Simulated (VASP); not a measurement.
Crystal: TaF3.

```
Ta F
1.0
     3.90120    0.00000    0.00000
     0.00000    3.90120    0.00000
     0.00000    0.00000    3.90120
Ta F
1 3
Cartesian
  0.0000 0.0000 0.0000
  0.0000 0.0000 1.9506
  0.0000 1.9506 0.0000
  1.9506 0.0000 0.0000
```

- Program: VASP 6.6.1
- Task: relaxation of cell and atoms
- Functional: RPBE
- Dispersion: D3
- Potentials or basis: VASP PAW PBE potentials, release 64 (Ta_pv, F)
- Cutoff: 600 eV
- k mesh: 5 × 5 × 5
- Occupations: fermi-dirac, width 0.05 eV
- Spin: no spin polarisation

At the start: pressure 27.1 GPa; volume 14.84 Å³/atom.

**Question.** How do energy, volume and symmetry change on relaxing?

**Answer.** Over 4 steps the energy falls by 208.4 meV/atom and the volume is 17.75 Å³/atom (+19.6 %); space group Pm-3m (No. 221, to 0.05 Å).

Step by step:
| step | energy change (eV) | largest force (eV/Å) | pressure (GPa) | volume (Å³) |
| --- | --- | --- | --- | --- |
| 1 | 0.0000 | 0.0000 | 27.12 | 59.37 |
| 2 | -0.3005 | 0.0000 | -11.79 | 83.69 |
| 3 | -0.8333 | 0.0000 | -0.29 | 71.24 |
| 4 | -0.8335 | 0.0000 | 0.05 | 70.99 |

Final structure:
```yaml
crystal:
  lattice:
    - [4.14058, 0.00000, 0.00000]
    - [0.00000, 4.14058, 0.00000]
    - [0.00000, 0.00000, 4.14058]
  atoms:
    - { symbol: Ta, position: [0.00000, 0.00000, 0.00000] }
    - { symbol: F, position: [0.00000, 0.00000, 0.50000] }
    - { symbol: F, position: [0.00000, 0.50000, 0.00000] }
    - { symbol: F, position: [0.50000, 0.00000, 0.00000] }
```

Caveat: the volume moved by over 15 % at a fixed basis, so the end points are rough; the PAW data sets were made with another functional, which shifts forces and pressure a little; pairwise dispersion overbinds metals, which lowers pressure and volume.

Run time: the RPBE+D3 cell relaxation behind this (4 atoms in its input) took 25 s of wall time on one MPI rank of AMD EPYC 9R45 (Zen 5). Launch command: `mpirun -np 1 vasp_std > vasp.out`. The host was shared with other jobs, which can slow a run.
